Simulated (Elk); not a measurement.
# Zr (Im-3m) in Elk: notebook

One crystal, Zr, is run at these levels: PBE; tasks: bands dos.

All numbers are computed with Elk 11.2.3 (patched build); they aren't measurements. Logs are shortened: lines on timing, memory, paths and dates and some standing lists are left out, and cuts for length are marked.

## (1) The crystal as given

Symmetry: Im-3m, No. 229, cubic system. Conventional cell: a = 3.620 Å, b = 3.620 Å, c = 3.620 Å, α = 90.00°, β = 90.00°, γ = 90.00°. Zr (site symmetry m-3m) is surrounded by 8 Zr at 3.14 Å.

This isn't the form of Zr at room conditions, which is hcp.

## (2) Bands dos, PBE

Input file elk.in:

```
tasks
  0
  21
  10

xctype
  20

rgkmax
  10.0

gmaxvr
  20.0

lmaxapw
  10

lmaxo
  8

nrmtscf
  1.5

nxlo
  2

lorbcnd
  .true.

nempty
  8

epspot
  1e-06

epsengy
  1e-05

maxscl
  120

stype
  3

swidth
  0.001837466

solscf
  1

wplot
  200 100 1
  -0.6 0.5

plot1d
  6 80
  0.0 0.0 0.0
  0.5 -0.5 0.5
  0.0 0.0 0.5
  0.0 0.0 0.0
  0.25 0.25 0.25
  0.5 -0.5 0.5

sppath
  './'

avec
  -3.42040428557 3.42040428557 3.42040428557
  3.42040428557 -3.42040428557 3.42040428557
  3.42040428557 3.42040428557 -3.42040428557

atoms
  1
  'Zr.in'
  1
  0.0000000000 0.0000000000 0.0000000000   0.000 0.000 0.000

ngridk
  10 10 10
```

Input file Zr.in:

```
 'Zr'                                       : spsymb
 'zirconium'                                : spname
  -40.0000                                  : spzn
   166291.1793                              : spmass
  0.316228E-06    2.6000    45.9575    600    : rminsp, rmt, rmaxsp, nrmt
  14                                        : nstsp
   1   0   1   2.00000  T                   : nsp, lsp, ksp, occsp, spcore
   2   0   1   2.00000  T
   2   1   1   2.00000  T
   2   1   2   4.00000  T
   3   0   1   2.00000  T
   3   1   1   2.00000  T
   3   1   2   4.00000  T
   3   2   2   4.00000  T
   3   2   3   6.00000  T
   4   0   1   2.00000  F
   4   1   1   2.00000  F
   4   1   2   4.00000  F
   4   2   2   2.00000  F
   5   0   1   2.00000  F
   1                                        : apword
    0.1500   0  F                           : apwe0, apwdm, apwve
   0                                        : nlx
   5                                        : nlorb
   0   2                                    : lorbl, lorbord
    0.1500   0  F                           : lorbe0, lorbdm, lorbve
    0.1500   1  F
   1   2                                    : lorbl, lorbord
    0.1500   0  F                           : lorbe0, lorbdm, lorbve
    0.1500   1  F
   2   2                                    : lorbl, lorbord
    0.1500   0  F                           : lorbe0, lorbdm, lorbve
    0.1500   1  F
   0   2                                    : lorbl, lorbord
    0.1500   0  F                           : lorbe0, lorbdm, lorbve
   -2.0002   0  T
   1   2                                    : lorbl, lorbord
    0.1500   0  F                           : lorbe0, lorbdm, lorbve
   -1.1708   0  T
```

Potentials or basis: APW+lo converged.

Command:

```
$ OMP_NUM_THREADS=2 elk
```

INFO.OUT:

```text
┌─────────────────────────┐
│ Elk code version 11.2.3 │
└─────────────────────────┘

All units are atomic (Hartree, Bohr, etc.)

┌─────────────────────────────────────────────────┐
│ Ground-state run starting from atomic densities │
└─────────────────────────────────────────────────┘

Lattice vectors :
  -3.420404286       3.420404286       3.420404286
   3.420404286      -3.420404286       3.420404286
   3.420404286       3.420404286      -3.420404286

Reciprocal lattice vectors :
 -0.1972972712E-16  0.9184857670      0.9184857670
  0.9184857670     -0.1972972712E-16  0.9184857670
  0.9184857670      0.9184857670     -0.1972972712E-16

Unit cell volume      :    160.0635029
Brillouin zone volume :    1.549698769

Muffin-tin inner radius fraction :   0.1000000000E-01

Nuclei treated as point charges

Species : 1 (Zr)
 parameters loaded from : Zr.in
 name : zirconium
 nuclear charge    :   -40.00000000
 electronic charge :    40.00000000
 atomic mass :    166291.1793
 muffin-tin radius :    2.600000000
 number of radial points in muffin-tin :    897
 inner part over the whole radius :   0.9947731058E-02
 number on inner part of muffin-tin    :    644
 approximate nuclear radius :   0.8202877663E-04
 number of mesh points to nuclear radius :    328
 atomic positions (lattice), magnetic fields (Cartesian) :
  1 :   0.00000000  0.00000000  0.00000000    0.00000000  0.00000000  0.00000000

Total number of atoms per unit cell :    1
Total muffin-tin volume :    73.62217664
 ratio of muffin-tin to unit cell volume :   0.4599560505

Spin treatment :
 spin-unpolarised

Number of Bravais lattice symmetries :   48
Number of crystal symmetries         :   48
Crystal has inversion symmetry
Real symmetric eigensolver will be used

k-point grid :     10    10    10
k-point offset :    0.000000000       0.000000000       0.000000000
k-point set is reduced with full crystal symmetry group
Total number of k-points :       47

Muffin-tin radius times maximum |G+k| :    10.00000000
 using average radius
Maximum |G+k| for APW functions       :    3.846153846
Maximum (1/2)|G+k|²                   :    7.396449704
Maximum |G| for potential and density :    20.00000000
Constant for pseudocharge density :   13
 order of it for each species :   20
 order of it for pair densities of each species (exact exchange by exxq0 0: 22) :   19
Radial integration step length :    1

G-vector grid sizes :     40    40    40
Number of G-vectors :    21769

Maximum angular momentum used for
 APW functions            :   10
 outer part of muffin-tin :    8
 inner part of muffin-tin :    2

Total nuclear charge    :   -40.00000000
Total core charge       :    28.00000000
Total valence charge    :    12.00000000
Total excess charge     :    0.000000000
Total electronic charge :    40.00000000

Effective Wigner radius, rₛ :   0.9848752842

Number of empty states         :      8
Total number of valence states :     15
Total number of core states    :     28

Conduction state local-orbitals added automatically
Third-order local-orbitals added for an l without core states : F
Total number of local-orbitals :    110

Exchange-correlation functional :     20     0     0
[... 21 lines left out ...]

Energies :
 Fermi                       :     0.20565903882105
 sum of occupied eigenvalues :     -2134.5116267055
 electron kinetic            :      3717.8419092095
 core electron kinetic       :      3650.6892184186
 Coulomb                     :     -7203.1475635873
 Coulomb potential           :     -5701.3158767330
 nuclear-nuclear             :     -425.59102909114
 electron-nuclear            :     -7862.4116541058
 Madelung                    :     -4352.4896252209
 xc potential                :     -151.03765918211
 exchange                    :     -112.21410930573
 correlation                 :     -2.0485785585592
 electron entropic           :    -0.57509184411999E-03
 total energy                :     -3599.5689173339
[... 9 lines left out ...]
Charges :
 core                        :    28.00000000
 valence                     :    12.00000000
 interstitial                :    2.145925937
 muffin-tins (core leakage)
  species : 1 (Zr)
   atom 1                    :    37.85407406     (  0.1846434827E-05)
 total in muffin-tins        :    37.85407406
 total calculated charge     :    40.00000401
 total charge                :    40.00000000
 error                       :   0.4014262842E-05

┌─────────────────┐
│ Loop number : 2 │
└─────────────────┘

Energies :
 Fermi                       :     0.20681283863400
 sum of occupied eigenvalues :     -2134.4894825628
 electron kinetic            :      3717.7938479015
 core electron kinetic       :      3650.6382572096
 Coulomb                     :     -7203.1652816250
 Coulomb potential           :     -5701.2997561001
 nuclear-nuclear             :     -425.59102909114
 electron-nuclear            :     -7862.4628737657
 Madelung                    :     -4352.5154035749
 xc potential                :     -150.98357436418
 exchange                    :     -112.21547852951
 correlation                 :     -2.0485740539473
 electron entropic           :    -0.57542326726837E-03
 total energy                :     -3599.6360617302
[... 9 lines left out ...]
Charges :
 core                        :    28.00000000
 valence                     :    12.00000000
 interstitial                :    2.144527001
 muffin-tins (core leakage)
  species : 1 (Zr)
   atom 1                    :    37.85547300     (  0.1844177017E-05)
 total in muffin-tins        :    37.85547300
 total calculated charge     :    40.00000403
 total charge                :    40.00000000
 error                       :   0.4031288825E-05

RMS change in Kohn-Sham potential (target) :   0.1014975713     (  0.1000000000E-05)
Absolute change in total energy (target)   :   0.6714439627E-01 (  0.1000000000E-04)

[... 13 loops left out; their totals and residuals stand in TOTENERGY.OUT and RMSDVS.OUT ...]

┌──────────────────┐
│ Loop number : 16 │
└──────────────────┘

Energies :
 Fermi                       :     0.34541876298314
 sum of occupied eigenvalues :     -2130.0477188434
 electron kinetic            :      3718.9216824718
 core electron kinetic       :      3650.4238121183
 Coulomb                     :     -7203.7983217184
 Coulomb potential           :     -5699.9907776885
 nuclear-nuclear             :     -425.59102909114
 electron-nuclear            :     -7864.9520542866
 Madelung                    :     -4353.8029328741
 xc potential                :     -148.97862362665
 exchange                    :     -112.28798366576
 correlation                 :     -2.0480275698444
 electron entropic           :    -0.59812687826878E-03
 total energy                :     -3599.2132486091
[... 9 lines left out ...]
Charges :
 core                        :    28.00000000
 valence                     :    12.00000000
 interstitial                :    2.048519533
 muffin-tins (core leakage)
  species : 1 (Zr)
   atom 1                    :    37.95148047     (  0.1738456771E-05)
 total in muffin-tins        :    37.95148047
 total calculated charge     :    40.00000567
 total charge                :    40.00000000
 error                       :   0.5669511161E-05

RMS change in Kohn-Sham potential (target) :   0.3870416415E-08 (  0.1000000000E-05)
Absolute change in total energy (target)   :   0.3278698387E-05 (  0.1000000000E-04)

Convergence targets achieved

┌──────────────────┐
│ Loop number : 17 │
└──────────────────┘

Energies :
 Fermi                       :     0.34541876447495
 sum of occupied eigenvalues :     -2130.0477188662
 electron kinetic            :      3718.9216824265
 core electron kinetic       :      3650.4238120308
 Coulomb                     :     -7203.7983216966
 Coulomb potential           :     -5699.9907776435
 nuclear-nuclear             :     -425.59102909114
 electron-nuclear            :     -7864.9520542821
 Madelung                    :     -4353.8029328748
 xc potential                :     -148.97862364918
 exchange                    :     -112.28798366611
 correlation                 :     -2.0480275697614
 electron entropic           :    -0.59812688036797E-03
 total energy                :     -3599.2132486328
[... 9 lines left out ...]
Charges :
 core                        :    28.00000000
 valence                     :    12.00000000
 interstitial                :    2.048519532
 muffin-tins (core leakage)
  species : 1 (Zr)
   atom 1                    :    37.95148047     (  0.1738456170E-05)
 total in muffin-tins        :    37.95148047
 total calculated charge     :    40.00000567
 total charge                :    40.00000000
 error                       :   0.5669511729E-05

┌──────────────────────────────┐
│ Self-consistent loop stopped │
└──────────────────────────────┘

Wrote STATE.OUT
```

BANDLINES.OUT:

```text
0.000000000      -3.079100685
   0.000000000       2.099558260

  0.9184857670      -3.079100685
  0.9184857670       2.099558260

   1.567953281      -3.079100685
   1.567953281       2.099558260

   2.217420795      -3.079100685
   2.217420795       2.099558260

   3.012852803      -3.079100685
   3.012852803       2.099558260

   3.808284810      -3.079100685
   3.808284810       2.099558260
```

It took 33 s on 2 threads of Arm Neoverse N1, shared host; peak memory 0.11 GiB.

Results:

```yaml
Free_energy: -97939.5819 eV
Band_gap_along_the_path: none (metal or under the smearing width)
Density_of_states_at_the_Fermi_level: 1.94 states/eV per cell
```

Levels at the corners of the path, in eV from the Fermi level:
```csv
point,band 3,band 4,band 5,band 6,band 7,band 8,band 9,band 10
Γ,-26.10,-26.10,-5.37,1.07,1.07,1.07,3.49,3.49
H,-26.73,-26.73,-2.50,-2.50,5.47,5.47,5.47,7.22
N,-26.39,-26.11,-2.77,-0.67,1.47,3.47,4.13,6.12
Γ,-26.10,-26.10,-5.37,1.07,1.07,1.07,3.49,3.49
P,-26.56,-26.56,-0.57,-0.57,-0.57,4.24,4.24,7.22
H,-26.73,-26.73,-2.50,-2.50,5.47,5.47,5.47,7.22
```

States per cell in windows of 0.5 eV (zero at the Fermi level; states under -8 eV left out):
| from (eV) | total | Zr1_d | Zr1_p | Zr1_s | Zr1_f |
| --- | --- | --- | --- | --- | --- |
| -8.0 | 0.00 | 0.00 | 0.00 | 0.00 | 0.00 |
| -7.5 | 0.00 | 0.00 | 0.00 | 0.00 | 0.00 |
| -7.0 | 0.00 | 0.00 | 0.00 | 0.00 | 0.00 |
| -6.5 | 0.00 | 0.00 | 0.00 | 0.00 | 0.00 |
| -6.0 | 0.00 | 0.00 | 0.00 | 0.00 | 0.00 |
| -5.5 | 0.01 | 0.00 | 0.00 | 0.00 | 0.00 |
| -5.0 | 0.04 | 0.00 | 0.00 | 0.01 | 0.00 |
| -4.5 | 0.06 | 0.00 | 0.00 | 0.02 | 0.00 |
| -4.0 | 0.08 | 0.00 | 0.00 | 0.02 | 0.00 |
| -3.5 | 0.17 | 0.02 | 0.01 | 0.04 | 0.00 |
| -3.0 | 0.30 | 0.07 | 0.01 | 0.05 | 0.00 |
| -2.5 | 0.50 | 0.17 | 0.02 | 0.05 | 0.00 |
| -2.0 | 0.83 | 0.34 | 0.03 | 0.05 | 0.00 |
| -1.5 | 0.25 | 0.12 | 0.01 | 0.01 | 0.00 |
| -1.0 | 0.73 | 0.40 | 0.03 | 0.00 | 0.00 |
| -0.5 | 1.18 | 0.64 | 0.06 | 0.01 | 0.01 |
| 0.0 | 0.98 | 0.50 | 0.07 | 0.01 | 0.01 |
| 0.5 | 0.57 | 0.31 | 0.04 | 0.00 | 0.00 |
| 1.0 | 0.19 | 0.11 | 0.01 | 0.00 | 0.00 |
| 1.5 | 0.19 | 0.13 | 0.00 | 0.00 | 0.00 |
| 2.0 | 0.41 | 0.28 | 0.01 | 0.00 | 0.01 |
| 2.5 | 0.80 | 0.58 | 0.01 | 0.01 | 0.01 |
| 3.0 | 0.72 | 0.56 | 0.01 | 0.00 | 0.01 |
| 3.5 | 0.74 | 0.60 | 0.01 | 0.00 | 0.01 |
| 4.0 | 1.31 | 1.06 | 0.02 | 0.01 | 0.01 |
| 4.5 | 0.46 | 0.34 | 0.02 | 0.01 | 0.00 |
| 5.0 | 0.29 | 0.22 | 0.01 | 0.01 | 0.00 |
| 5.5 | 0.29 | 0.20 | 0.02 | 0.01 | 0.00 |
| 6.0 | 0.24 | 0.16 | 0.02 | 0.00 | 0.00 |
| 6.5 | 0.22 | 0.13 | 0.02 | 0.00 | 0.00 |
| 7.0 | 0.24 | 0.13 | 0.03 | 0.01 | 0.00 |
| 7.5 | 0.17 | 0.09 | 0.01 | 0.02 | 0.00 |

## (3) Bands dos, PBE

elk.in: that of step 2 with these lines changed.

```diff
@@ -48,3 +48,3 @@
 solscf
-  1
+  1.5
```

Zr.in is that of step 2.

Potentials or basis: APW+lo converged.

Command:

```
$ OMP_NUM_THREADS=2 elk
```

INFO.OUT:

```text
┌─────────────────────────┐
│ Elk code version 11.2.3 │
└─────────────────────────┘

All units are atomic (Hartree, Bohr, etc.)

┌─────────────────────────────────────────────────┐
│ Ground-state run starting from atomic densities │
└─────────────────────────────────────────────────┘

Lattice vectors :
  -3.420404286       3.420404286       3.420404286
   3.420404286      -3.420404286       3.420404286
   3.420404286       3.420404286      -3.420404286

Reciprocal lattice vectors :
 -0.1972972712E-16  0.9184857670      0.9184857670
  0.9184857670     -0.1972972712E-16  0.9184857670
  0.9184857670      0.9184857670     -0.1972972712E-16

Unit cell volume      :    160.0635029
Brillouin zone volume :    1.549698769
[... 204 lines left out ...]
 core                        :    28.00000000
 valence                     :    12.00000000
 interstitial                :    2.025755395
 muffin-tins (core leakage)
  species : 1 (Zr)
   atom 1                    :    37.97424461     (  0.1537962564E-05)
 total in muffin-tins        :    37.97424461
 total calculated charge     :    40.00000757
 total charge                :    40.00000000
 error                       :   0.7571170443E-05

RMS change in Kohn-Sham potential (target) :   0.3044466887E-08 (  0.1000000000E-05)
Absolute change in total energy (target)   :   0.3679424935E-05 (  0.1000000000E-04)

Convergence targets achieved

┌──────────────────┐
│ Loop number : 17 │
└──────────────────┘

Energies :
 Fermi                       :     0.34486961258591
 sum of occupied eigenvalues :     -2105.7930666016
 electron kinetic            :      3615.7583149399
 core electron kinetic       :      3548.0947070365
 Coulomb                     :     -7068.7245466315
 Coulomb potential           :     -5574.0862334125
 nuclear-nuclear             :     -425.59102909114
 electron-nuclear            :     -7720.7263095273
 Madelung                    :     -4281.6814299252
 xc potential                :     -147.46514812910
 exchange                    :     -111.09720766726
 correlation                 :     -2.0506520103629
 electron entropic           :    -0.55742630853397E-03
 total energy                :     -3566.1146487955
[... 9 lines left out ...]
Charges :
 core                        :    28.00000000
 valence                     :    12.00000000
 interstitial                :    2.025755394
 muffin-tins (core leakage)
  species : 1 (Zr)
   atom 1                    :    37.97424461     (  0.1537963794E-05)
 total in muffin-tins        :    37.97424461
 total calculated charge     :    40.00000757
 total charge                :    40.00000000
 error                       :   0.7571169135E-05

┌──────────────────────────────┐
│ Self-consistent loop stopped │
└──────────────────────────────┘

Wrote STATE.OUT
```

BANDLINES.OUT:

```text
0.000000000      -3.000841431
   0.000000000       2.079987991

  0.9184857670      -3.000841431
  0.9184857670       2.079987991

   1.567953281      -3.000841431
   1.567953281       2.079987991

   2.217420795      -3.000841431
   2.217420795       2.079987991

   3.012852803      -3.000841431
   3.012852803       2.079987991

   3.808284810      -3.000841431
   3.808284810       2.079987991
```

It took 35 s on 2 threads of Arm Neoverse N1, shared host; peak memory 0.11 GiB.

These settings aren't checked as converged: the numbers below hold their error.

Results:

```yaml
Free_energy: -97038.9231 eV
Band_gap_along_the_path: none (metal or under the smearing width)
Density_of_states_at_the_Fermi_level: 1.81 states/eV per cell
```
